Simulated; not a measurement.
**NbW under changes of volume**

One of the cells (16.911 Å³/atom); the others are scaled copies at fixed shape and fractional positions:

```
W Nb
1.0
     1.61743   -2.27363    0.00000
     1.61743    2.27363    0.00000
     0.00000    0.00000    4.59849
W Nb
1 1
Cartesian
  1.6174 0.0000 2.2992
  0.0000 0.0000 0.0000
```

The cell comes from a database or a generator and needn't be the stable form of this composition.

* Program: an electronic-structure code
* Functional: r2SCAN
* Potentials or basis: built-in PAW
* Cutoff: 500 eV (not typed: the program's choice for these potentials)
* k mesh: 10 × 10 × 6
* Occupations: fermi-dirac, width 0.05 eV
* Spin: no spin polarisation

```tsv
volume (Å³/atom)	energy over the lowest point (meV/atom)	pressure (GPa)
15.896	35.30	14.3
16.234	11.76	8.2
16.572	0.42	2.8
16.911	0.00	-2.1
17.249	9.44	-6.6
17.587	?	?
17.925	54.15	-14.2
```

**Question.** What does the run at 17.587 Å³/atom give?

**Answer.** Energy over the lowest point 27.77 meV/atom; pressure -10.6 GPa.

Worked out: A Birch-Murnaghan fit of order 3 (a polynomial in V^(-2/3)) to the other rows has its minimum at 16.75 Å³/atom with B0 = V·E''(V) = 243 GPa and B' = 4.2 at fixed shape and positions, which overstates the stiffness. It gives 27.79 meV/atom at 17.587 Å³/atom, against the run's 27.77, and -dE/dV = -10.7 GPa, against -10.6.

Energies are extrapolated to zero smearing.

Caveats: the PAW data sets come from PBE, with cores solved anew for the run's functional, which leaves a small shift of forces and pressure.

Cost: 7 timed runs behind this (r2SCAN single point; inputs of 2 atoms) took 5.8 to 9.1 s of wall time each (median 7.5 s), on one thread of Intel Xeon at 2.3 GHz. Launch command: `dft run input.yaml --threads 1 --pin off --max-ram 3584MiB --backend cpu --events-out ev --progress --plain --runs-dir out`. The hosts were shared with other jobs. The program was a development build.
